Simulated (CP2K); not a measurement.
The system is ZrO2.

```
Zr O
1.0
     6.92781    0.00000    0.00000
     5.78137    3.81711    0.00000
    -1.98861   -0.59727    6.74435
Zr O
4 8
Cartesian
  9.8577 2.9607 5.3162
  9.8376 2.9547 1.4301
  0.8830 0.2652 5.3142
  0.8628 0.2591 1.4281
  11.7170 3.5191 0.8221
  2.9510 0.8863 5.3331
  10.0739 3.0256 3.3415
  7.7034 2.3137 5.7599
  3.0171 0.9062 0.9845
  0.6467 0.1942 3.4028
  7.7696 2.3335 1.4113
  -0.9964 -0.2993 5.9223
```

The cell comes from a database or a generator and needn't be the stable form of this composition.

Base run:

| Quantity | Value |
| --- | --- |
| Program | CP2K 2026.2 |
| Functional | PBE |
| Potentials or basis | GTH_POTENTIALS Zr GTH-PBE-q12, O GTH-PBE-q6; DZVP-MOLOPT-SR-GTH basis |
| Density cutoff | 8163 eV |
| k mesh | 6 × 6 × 3 |
| Occupations | fermi-dirac, width 0.05 eV |
| Spin | no spin polarisation |
| Hubbard terms | Zr d U = 4.0 eV |

Its results: band gap on the k mesh 5.22 eV, indirect (least direct gap 5.50 eV); largest force 0.170 eV/Å.

Question: The run is repeated on the same cell with these changes: hubbard terms from Zr d U = 4.0 eV to none. What comes out?

Answer: Band gap on the k mesh 4.38 eV, indirect (least direct gap 4.55 eV); largest force 0.137 eV/Å.

The U term pushes filled and empty states of the shell apart.

Caveats: an odd mesh through Γ misses points on the zone boundary, where band edges often lie; the basis of atomic orbitals isn't converged, which shifts pressures, moduli and gaps; this program's U acts on Mulliken populations of all basis functions of the shell, so it isn't the U of plane-wave codes (some runs); energies scatter by some meV and the pressure isn't listed (some runs).

Wall times with 12 atoms in the input: PBE single point, 4.2 min; PBE+U single point, 4.5 min. They ran on one thread of Arm Neoverse V2. Launch command: `OMP_NUM_THREADS=1 cp2k.psmp -i zro2_scf.inp -o zro2_scf.out`. The times give a sense of scale, and aren't a controlled comparison. The hosts were shared with other jobs.
